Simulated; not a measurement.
# How much do the gradients of KB3H3 depend on the method?

Cell: an entry of the Crystallography Open Database (COD) whose atoms were relaxed with PBE, the cell held.

```cif
data_KB3H3
_symmetry_space_group_name_H-M 'Fm-3m'
_symmetry_Int_Tables_number 225
_cell_length_a 8.8390
_cell_length_b 8.8390
_cell_length_c 8.8390
_cell_angle_alpha 90.000
_cell_angle_beta 90.000
_cell_angle_gamma 90.000
loop_
_atom_site_label
_atom_site_type_symbol
_atom_site_symmetry_multiplicity
_atom_site_Wyckoff_symbol
_atom_site_fract_x
_atom_site_fract_y
_atom_site_fract_z
K K 8 c 0.2500 0.2500 0.2500
B B 24 e 0.1382 0.5000 0.5000
H H 24 e 0.2748 0.5000 0.5000
```

One atom of each set is listed; the run and its k-mesh use a cell of 14 atoms with edges of 6.25, 6.25, 6.25 Å.

First run. The numbers come from a DFT calculation (PBE, plane waves and PAW, scalar-relativistic, 420 eV cutoff, Γ-centred 7×7×7 k-points, Fermi–Dirac smearing 0.05 eV).

```csv
site,V_zz (10²¹ V/m²),η
B,-0.56,0.00
H,1.90,0.00
```

Second run. The same atoms and settings, except that the functional is r2SCAN and the cutoff is 500 eV.

**Question.** Given the first result, estimate the second.

**Answer.** 

```csv
site,V_zz,η,change of V_zz
B,-0.55,0.00,+0.01
H,1.89,0.00,-0.01
```

No V_zz moves by more than 0.02. In per cent, |V_zz| changes by -3 on B, -1 on H (all sites that start above 0.5). Sites without a gradient aren't listed.

The entry's hydrogen positions were far off; the other atoms hardly move on relaxation.

Of two timed runs behind this (inputs of 14 atoms), the shorter took 18 s of wall time and the longer 29 s, on one thread of Arm Neoverse V2. Launch command: `dft run input.yaml --threads 1 --pin off --max-ram 2560MiB --backend cpu --events-out ev --progress --plain --runs-dir out`. The hosts were shared, so the times are rough. The program was a development build.
